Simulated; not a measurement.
Method: DFT PBE, scalar-relativistic, plane waves, PAW. All cells share a 420 eV cutoff and Γ-centred k meshes spaced at most about 0.3 Å⁻¹ (about 0.25 or finer for metals, 2π included). No spin polarisation.

All energies are static (0 K, no zero-point motion).

Question: Order these relaxed structures of SnSeS by energy, lowest first, with the energy over the lowest of them.
A.

```cif
data_structure
_symmetry_space_group_name_H-M 'P4/mmm'
_symmetry_Int_Tables_number 123
_cell_length_a 4.0247
_cell_length_b 4.0247
_cell_length_c 5.0024
_cell_angle_alpha 90.000
_cell_angle_beta 90.000
_cell_angle_gamma 90.000
_cell_volume 81.03
loop_
_atom_site_label
_atom_site_type_symbol
_atom_site_symmetry_multiplicity
_atom_site_Wyckoff_symbol
_atom_site_fract_x
_atom_site_fract_y
_atom_site_fract_z
_atom_site_occupancy
Sn1 Sn 1 b 0.00000 0.00000 0.50000 1
Se1 Se 1 d 0.50000 0.50000 0.50000 1
S1 S 1 a 0.00000 0.00000 0.00000 1
```

B.

```cif
data_structure
_symmetry_space_group_name_H-M 'P-6m2'
_symmetry_Int_Tables_number 187
_cell_length_a 4.5823
_cell_length_b 4.5823
_cell_length_c 5.2630
_cell_angle_alpha 90.000
_cell_angle_beta 90.000
_cell_angle_gamma 120.000
_cell_volume 95.71
loop_
_atom_site_label
_atom_site_type_symbol
_atom_site_symmetry_multiplicity
_atom_site_Wyckoff_symbol
_atom_site_fract_x
_atom_site_fract_y
_atom_site_fract_z
_atom_site_occupancy
Sn1 Sn 1 b 0.00000 0.00000 0.50000 1
Se1 Se 1 a 0.00000 0.00000 0.00000 1
S1 S 1 d 0.33333 0.66667 0.50000 1
```

Answer: A (0 meV/atom), B (63 meV/atom). Forms: A P4/mmm; B P-6m2. Counting S or Se atoms around Sn (for each partner element, those within 1.25 times its shortest distance or 1.15 times the sum of covalent radii, where it is the nearest in units of that sum or under 1.3): A has Sn 6; B has Sn 5. Both come from invented guesses. Shaken at random and relaxed again, B falls into a cell with space group Amm2 (No. 38), 0.49 eV/atom lower, so it is a saddle point or a shallow minimum. The lowest form computed isn't among them: it has space group P3m1 (No. 156), 28.6 Å³/atom, is reached from a Materials Project cell and lies 0.49 eV/atom below the best shown. Even the lowest of the cells shown lies +0.14 eV/atom against the elements.

Cells without such a test can be saddle points. Some types were kept out of the candidates beforehand, so the set may lack a known form.
